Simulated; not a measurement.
# CuCl: LAPW beside PAW, part 2 of 2

The same cell of CuCl is computed with full-potential LAPW, PAW with frozen cores and all-electron PAW on datasets made for the crystal, to set the results side by side.

DFT PBE; a database cell (COD). «Crystal datasets» are all-electron PAW datasets made for this crystal.

## Step 3: PAW with frozen cores

Contents of input.yaml:

```yaml
crystal:
  lattice:
    - [3.9100002906, 0.0, 0.0]
    - [-1.9550001453, 3.3861595805, 0.0]
    - [0.0, 0.0, 6.42]
  atoms:
    - { symbol: Cu, position: [0.3333333333, 0.6666666667, 0.0] }
    - { symbol: Cu, position: [0.6666666667, 0.3333333333, 0.5] }
    - { symbol: Cl, position: [0.3333333333, 0.6666666667, 0.385] }
    - { symbol: Cl, position: [0.6666666667, 0.3333333333, 0.885] }
kpoints:
  mp_grid: { grid: [12, 12, 7] }
  band_path:
    path:
      - [0.0, 0.0, 0.0]
      - [0.5, 0.0, 0.0]
      - [0.3333333333, 0.3333333333, 0.0]
      - [0.0, 0.0, 0.0]
      - [0.0, 0.0, 0.5]
      - [0.5, 0.0, 0.5]
      - [0.3333333333, 0.3333333333, 0.5]
      - [0.0, 0.0, 0.5]
      - [0.5, 0.0, 0.5]
    npoints: 8
scf:
  occupations: { method: fermi_dirac, width: 0.03 }
hamiltonian:
  xc: pbe
  pseudopotentials: { kind: paw }
output:
  forces: true
  stress: true
  eigenvalues: true
  efg: { contact_densities: true }
  populations: true
  bader: true
  dos: { projected: true, de: 0.2, e_range: [-14, 8] }
```

What it wrote:

```text
Engine: dft
Pseudopotentials: kind: paw
Pseudopotential: Cu, paw, valence charge 19, recommended cutoff 420 eV (normal)
Pseudopotential: Cl, paw, valence charge 7, recommended cutoff 420 eV (normal)
Functional definition: PBE
  parameter kappa = 0.804
  parameter beta = 0.06672455060314922
  exchange = pbe_x(kappa = kappa, mu = beta*pi^2/3)
  correlation = pbe_c(beta = beta)
Crystal: 4 atoms, lattice volume = 85.000 Å³
Basis set: ecut = 420 eV, 1689 PW (Γ), exchange–correlation on 54×54×90 points (8 copies of the dense FFT grid, shifted against one another)
Bands: 32, of which v1, the nominal top of the filled ones, is band 26 counted from 1 (25 counted from 0)
Symmetry: 12 space group operations
Space group: P63mc (ITA 186), of the structure as read, at distance tolerance 4.4e-5 Å
k-points: 76 of 1008 (time reversal used)
Non-local potential: Cu, projectors of the file, l = 0: 3, l = 1: 2, l = 2: 3, l = 3: 1
Non-local potential: Cl, projectors of the file, l = 0: 2, l = 1: 2, l = 2: 2
PAW form: soft (Blöchl's): semilocal exchange-correlation on the pseudo side does not see the compensation charge
PAW one-centre angular grid: Cu, 590 points (default); XC on 64 Gauss nodes
PAW one-centre angular grid: Cl, 110 points (default); XC on 64 Gauss nodes
Initial density: superposition of atomic densities (neutral atoms: chi_scale 0, normalization atom), corrected by the library's trained network
Initial wavefunctions: pseudopotential atomic-orbital guess
Functional: x = pbe(κ = 0.804, μ = 0.2195149727645171), c = pbe(β = 0.06672455060314922)
SCF iter   1: F=—  HF=-15410.807188 eV  |F-HF|=—  |Δ(HF+E_count)|=         —  Δρ=1.49e-3  dr2=1.15e-3  ethr=1.77e-3  ⟨swp⟩=6.5  Hψ=10491  notcnv=0  defer=2
preconditioner: auto → Resta (q_TF=auto, 2.514 Å⁻¹)  ε∞=7.7  [insulator: Δε(μ)=0.455 eV  Ē_g=9.314 eV  σ=0.030 eV  W_gap=1.00  n_scr=22 (ndim 8)  ℏωp=24.2 eV  f_vac=0.165  D(μ)=0.00/eV (n_scr^D=0)  ε∞_Penn≈7.7]
SCF iter   2: F=—  HF=-15410.807636 eV  |F-HF|=—  |Δ(HF+E_count)|=   4.48e-4  Δρ=9.50e-4  dr2=4.30e-4  ethr=2.21e-6  ⟨swp⟩=3.1  Hψ=5759  notcnv=0  defer=18
SCF iter   3: F=—  HF=-15410.807490 eV  |F-HF|=—  |Δ(HF+E_count)|=   1.47e-4  Δρ=3.83e-4  dr2=1.16e-4  ethr=8.28e-7  ⟨swp⟩=2.5  Hψ=4147  notcnv=0  defer=19
SCF iter   4: F=—  HF=-15410.807514 eV  |F-HF|=—  |Δ(HF+E_count)|=   2.42e-5  Δρ=1.16e-4  dr2=1.77e-5  ethr=2.22e-7  ⟨swp⟩=2.4  Hψ=3345  notcnv=0  defer=19
SCF iter   5: F=—  HF=-15410.807522 eV  |F-HF|=—  |Δ(HF+E_count)|=   8.50e-6  Δρ=5.20e-5  dr2=3.43e-6  ethr=3.40e-8  ⟨swp⟩=2.0  Hψ=3433  notcnv=0  defer=19
SCF iter   6: F=—  HF=-15410.807526 eV  |F-HF|=—  |Δ(HF+E_count)|=   3.05e-6  Δρ=1.60e-5  dr2=2.30e-7  ethr=6.60e-9  ⟨swp⟩=2.0  Hψ=3447  notcnv=0  defer=19
SCF iter   7: F=-15410.807526 eV  HF=-15410.807526 eV  |F-HF|=1.90e-8  |Δ(HF+E_count)|=   2.67e-7  Δρ=5.91e-6  dr2=2.84e-8  ethr=1.92e-10  ⟨swp⟩=7.2  Hψ=10769  notcnv=0
SCF 1 converged in 7 iterations: F = -15410.807526 eV  dr2 = 2.84e-8
NSCF: frozen V_eff on 65 k-points
SCF converged after 7 iterations
Free energy (F): -15410.807526 eV
Harris-Foulkes:  -15410.807526 eV  (|F-HF|=1.90e-8)
Internal energy: -15410.807524 eV  (E = F + TS)
E sigma→0 (E₀):  -15410.807525 eV
Entropy (-TS):   -0.000002 eV (-0.001 meV/atom)
Fermi energy:    6.775761 eV
--- Per-component energies (eV) ---
  E_band       = -1072.884082
  E_kinetic    = 921.995308
  E_local      = -11976.235824  (includes V_loc(G=0)·N_el)
  E_nonlocal   = 875.999962
  E_hartree    = 5266.149406
  E_xc         = -386.461783
  E_vxc        = -465.984798  (∫ρ·V_xc dr)
  E_paw        = -4678.700409  (= ΣΔE_a)
  E_vpaw       = -960.940657  (= ΣTr[D̂ρ^β])
  E_aug_tail   = 0.000800  (compensation charges beyond the density's cutoff)
  E_ewald      = -5433.554984
  E_smearing   = -0.000002  (= −TS)
  E_closure    = -0.000000  (closes the sum)
  Σ components = -15410.807526   (vs F -15410.807526, Δ=0.00e0)
--- Forces (eV/Å), atoms counted from 1 ---
  atom   1  Cu     0.00000000     0.00000000     0.04415810
  atom   2  Cu    -0.00000000    -0.00000000     0.04415810
  atom   3  Cl     0.00000000    -0.00000000    -0.04412112
  atom   4  Cl     0.00000000     0.00000000    -0.04412112
  max |Σ_I F_I| component: 7.40e-5 eV/Å
--- Stress (GPa, compression-positive) ---
       -2.295400       0.000000      -0.000000
       -0.000000      -2.295400       0.000000
        0.000000       0.000000      -2.715216
  P = ⅓ Tr σ = -2.4353 GPa (-24.353 kbar)
--- PAW observables at the nuclei: V_zz in 10²¹ V/m², potentials from the cell's mean, atoms counted from 1 ---
  atom   1  Cu V_zz =    +0.947257   η = 0.0000   by run symmetry: allowed
            electrostatic potential = -3753.474995 V   contact ρ = 147533.472113 e/Å³
  atom   2  Cu V_zz =    +0.947257   η = 0.0000   by run symmetry: allowed
            electrostatic potential = -3753.474995 V   contact ρ = 147533.472113 e/Å³
  atom   3  Cl V_zz =    -1.049706   η = 0.0000   by run symmetry: allowed
            electrostatic potential = -1773.790737 V   contact ρ = 24095.037509 e/Å³
  atom   4  Cl V_zz =    -1.049706   η = 0.0000   by run symmetry: allowed
            electrostatic potential = -1773.790737 V   contact ρ = 24095.037509 e/Å³
--- Band table (eV; the first three rows and the last of 76) ---
  k-point 0: bands = ["-104.3916", "-104.3915", "-61.8237", "-61.8237", "-61.8236", "-61.8236", "-61.8202", "-61.8199", "-10.2209", "-9.8568", "0.3330", "1.7327", "1.7327", "1.7883", "1.7883", "1.9742", "5.1235", "5.1235", "5.2983", "5.2983", "5.3655", "6.1028", "6.1028", "6.3016", "6.5219", "6.5219", "6.9634", "9.0369", "13.0048", "13.1108", "13.1108", "13.3031"]
  k-point 1: bands = ["-104.3915", "-104.3915", "-61.8237", "-61.8237", "-61.8236", "-61.8236", "-61.8202", "-61.8199", "-10.2039", "-9.8759", "0.3965", "1.7350", "1.7350", "1.7849", "1.7849", "1.8627", "5.1343", "5.1343", "5.2926", "5.2926", "5.4076", "6.1204", "6.1204", "6.1959", "6.4988", "6.4988", "7.2093", "9.0241", "12.8394", "13.0911", "13.1226", "13.1226"]
  k-point 2: bands = ["-104.3915", "-104.3915", "-61.8237", "-61.8237", "-61.8236", "-61.8236", "-61.8201", "-61.8200", "-10.1557", "-9.9288", "0.5807", "1.5774", "1.7414", "1.7414", "1.7760", "1.7760", "5.1637", "5.1637", "5.2744", "5.2744", "5.5228", "6.0272", "6.1721", "6.1721", "6.4351", "6.4351", "7.7280", "8.9530", "12.4814", "12.6452", "13.1732", "13.1732"]
  k-point 75: bands = ["-104.3914", "-104.3914", "-61.8238", "-61.8238", "-61.8238", "-61.8238", "-61.8200", "-61.8200", "-9.7516", "-9.7516", "0.5141", "0.5141", "1.0733", "1.1656", "1.9173", "1.9173", "5.0294", "5.0621", "5.2777", "5.2777", "5.4697", "5.4813", "5.4813", "5.5011", "5.7825", "5.7825", "10.7081", "10.7081", "12.0114", "12.4018", "12.4018", "12.4170"]
--- Löwdin populations: 4 sites ---
  site symbol       q [e]
     0     Cu     18.4081
     1     Cu     18.4081
     2     Cl      7.4513
     3     Cl      7.4513
  spilling = 0.005406 (of n_electrons = 52.000000)
--- Bader charges: 4 sites ---
  site symbol  charge [e]  shift [e]
     0     Cu      0.6012     0.0008
     1     Cu      0.6012     0.0008
     2     Cl     -0.6013     0.0008
     3     Cl     -0.6012     0.0008
  estimated error of the sums over rays = 3.1e-4 e
```

It took 70 s on 1 thread, shared host.

Result: pressure -2.44 GPa; gap 0.44 eV, direct at Γ; largest force 0.044 eV/Å; Vzz Cu1 0.95 (η = 0.00), Cl3 -1.05 (η = 0.00) (10²¹ V/m²).

```
atom  Bader charge (e)  basin volume (Å³)
 Cu1             +0.60              16.32
 Cl3             -0.60              26.18
```

## Step 4: All-electron PAW on datasets made for the crystal

Edit input.yaml of step 3 so:

```diff
@@ -28,3 +28,3 @@
   xc: pbe
-  pseudopotentials: { kind: paw }
+  pseudopotentials: { kind: all_electron, datasets: crystal }
 output:
@@ -34,4 +34 @@
   efg: { contact_densities: true }
-  populations: true
-  bader: true
-  dos: { projected: true, de: 0.2, e_range: [-14, 8] }
```

What it wrote, shortened:

```text
[...]
[... 1 set-up line as earlier in the session ...]
Pseudopotential: Cu, paw, valence charge 19, recommended cutoff 280 eV (normal), Koelling and Harmon's equation, gaussian nucleus
Pseudopotential: Cl, paw, valence charge 7, recommended cutoff 280 eV (normal), Koelling and Harmon's equation, gaussian nucleus
[... 1 set-up line as earlier in the session ...]
[...]
Crystal: 4 atoms, lattice volume = 85.000 Å³
Basis set: ecut = 280 eV, 917 PW (Γ), exchange–correlation on 48×48×72 points (8 copies of the dense FFT grid, shifted against one another)
Bands: 22, of which v1, the nominal top of the filled ones, is band 18 counted from 1 (17 counted from 0)
[... 2 set-up lines as earlier in the session ...]
k-points: 76 of 1008 (time reversal used)
[...]
--- PAW observables at the nuclei: V_zz in 10²¹ V/m², potentials from the cell's mean, atoms counted from 1 ---
  atom   1  Cu V_zz =    +0.939315   η = 0.0000   by run symmetry: allowed
            electrostatic potential = -3753.378228 V   contact ρ = 147605.141385 e/Å³
  atom   2  Cu V_zz =    +0.939315   η = 0.0000   by run symmetry: allowed
            electrostatic potential = -3753.378228 V   contact ρ = 147605.141385 e/Å³
  atom   3  Cl V_zz =    -1.044000   η = 0.0000   by run symmetry: allowed
            electrostatic potential = -1773.792766 V   contact ρ = 24119.864821 e/Å³
  atom   4  Cl V_zz =    -1.044000   η = 0.0000   by run symmetry: allowed
            electrostatic potential = -1773.792766 V   contact ρ = 24119.864821 e/Å³
--- Band table (eV; the first three rows and the last of 76) ---
  k-point 0: bands = ["-9.9152", "-9.5518", "0.6385", "2.0370", "2.0370", "2.0921", "2.0921", "2.2783", "5.4287", "5.4287", "5.6035", "5.6035", "5.6708", "6.4078", "6.4078", "6.6060", "6.8264", "6.8264", "7.2687", "9.3418"]
[...]
```

Run time: 38 s. Hardware: 1 thread, shared host.

In short: pressure -2.41 GPa; gap 0.44 eV, direct at Γ; largest force 0.045 eV/Å; Vzz Cu1 0.94 (η = 0.00), Cl3 -1.04 (η = 0.00) (10²¹ V/m²).

```
atom  contact density (e/Å³)
 Cu1                147605.1
 Cl3                24119.86
```

## Step 5: Side by side

Highest filled and lowest empty level at the labelled points (eV from each run's valence-band top):

```
point  LAPW top  LAPW bottom  PAW top  PAW bottom  crystal datasets top  crystal datasets bottom
    Γ      0.00         0.44     0.00        0.44                  0.00                     0.44
    M     -0.56         3.18    -0.56        3.18                 -0.56                     3.18
    K     -0.76         4.40    -0.76        4.40                 -0.76                     4.40
    Γ      0.00         0.44     0.00        0.44                  0.00                     0.44
    A     -0.22         2.02    -0.22        2.02                 -0.22                     2.02
    L     -0.76         3.25    -0.76        3.25                 -0.76                     3.25
    H     -0.74         4.17    -0.74        4.17                 -0.74                     4.17
    A     -0.22         2.02    -0.22        2.02                 -0.22                     2.02
    L     -0.76         3.25    -0.76        3.25                 -0.76                     3.25
```

```
          method  pressure (GPa)  gap (eV)  largest force (eV/Å)  Vzz Cu1 (10²¹ V/m²)  Vzz Cl3 (10²¹ V/m²)  SCF cycles, all passes
            LAPW           -2.41      0.44                 0.045                    –                    –                      10
             PAW           -2.44      0.44                 0.044                 0.95                -1.05                       7
crystal datasets           -2.41      0.44                 0.045                 0.94                -1.04                      10
```

## Step 6: What came out

What follows sums up all 2 parts.

```
           quantity                                               value
           pressure   LAPW -2.41, PAW -2.44, crystal datasets -2.41 GPa
         gap (LAPW)                                0.44 eV, direct at Γ
      largest force  LAPW 0.045, PAW 0.044, crystal datasets 0.045 eV/Å
Bader charges (PAW)                              Cu1 +0.60, Cl3 -0.60 e
```

In words: The pressure of -2.4 GPa pushes the cell to shrink, with the atoms held in place. A gap opens: 0.44 eV, direct at Γ. It is the Kohn-Sham gap of a semilocal functional, which mostly lies below the gap found in experiment. Cu 3d states make 88 % of the projected weight in the top eV of the valence band. The projection holds only the free atom's occupied shells (Cu 4s, Cu 3d, Cl 3p in this range). The field gradient at Cl3, the largest by crystal datasets, is -1.05 by PAW and -1.04 by crystal datasets (10²¹ V/m²), within 5 %. In pressure, PAW differs from LAPW by -0.03 GPa and less than 0.01 eV in the gap. The forces differ by at most 1 meV/Å in a component, on a largest force of 0.045 eV/Å.
